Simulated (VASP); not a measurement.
Write the native input for VASP 6.6.1 that does the following.

- Task: single point
- Functional: PBEsol
- Potentials or basis: VASP PAW PBE potentials, release 64 (Ta_pv, P)
- Cutoff: 520 eV
- k mesh: 4 × 4 × 4
- Occupations: gaussian, width 0.1 eV
- Spin: no spin polarisation
- Further INCAR settings: ALGO = Fast; EDIFF = 1e-07; NBANDS = 24

The structure of TaP lies in POSCAR:

```
TaP
1.0
   -1.6624996000      1.6624996000      5.7006965200
    1.6624996000     -1.6624996000      5.7006965200
    1.6624996000      1.6624996000     -5.7006965200
Ta P
2 2
Direct
    0.7495844200      0.2495844200      0.5000000000
    0.9995844200      0.9995844200      0.0000000000
    0.1664175700      0.6664175700      0.5000000000
    0.4164175700      0.4164175700      0.0000000000
```

The cell is a database's computed one.

One way to write it, as run:

INCAR

```
PREC     = Accurate       # precision mode
ENCUT    = 520            # plane-wave cutoff, eV
EDIFF    = 1E-7           # SCF threshold, eV
ISMEAR   = 0              # smearing method
SIGMA    = 0.1            # smearing width, eV
LREAL    = False          # projectors in reciprocal space
LASPH    = True           # aspherical terms in the spheres
NELM     = 100            # most SCF steps
ALGO     = Fast           # electronic algorithm
ISIF     = 2              # what is computed and relaxed
LWAVE    = False          # write WAVECAR
LCHARG   = False          # write CHGCAR
GGA      = PS             # functional
NBANDS   = 24             # bands
```

KPOINTS

```
Automatic mesh
0
Gamma
  4 4 4
```

Potentials or basis: VASP PAW PBE potentials, release 64 (Ta_pv, P).

Launch:

```console
$ cat potpaw_PBE.64/Ta_pv/POTCAR potpaw_PBE.64/P/POTCAR > POTCAR
$ mpirun -np 1 vasp_std > vasp.out
```

It gave:

```yaml
Pressure: -3.3 GPa
Largest_force: 0.034 eV/Å
Band_gap_on_the_k_mesh: none (metal or under the smearing width)
```

Caveat: the k mesh is coarse (spacing up to 0.67 Å⁻¹), so the values aren't converged; the PAW data sets were made with another functional, which shifts forces and pressure a little.

It took 37 s on 1 thread of Intel(R) Xeon(R) 6975P-C (Granite Rapids) (shared host), peak memory 0.31 GiB.
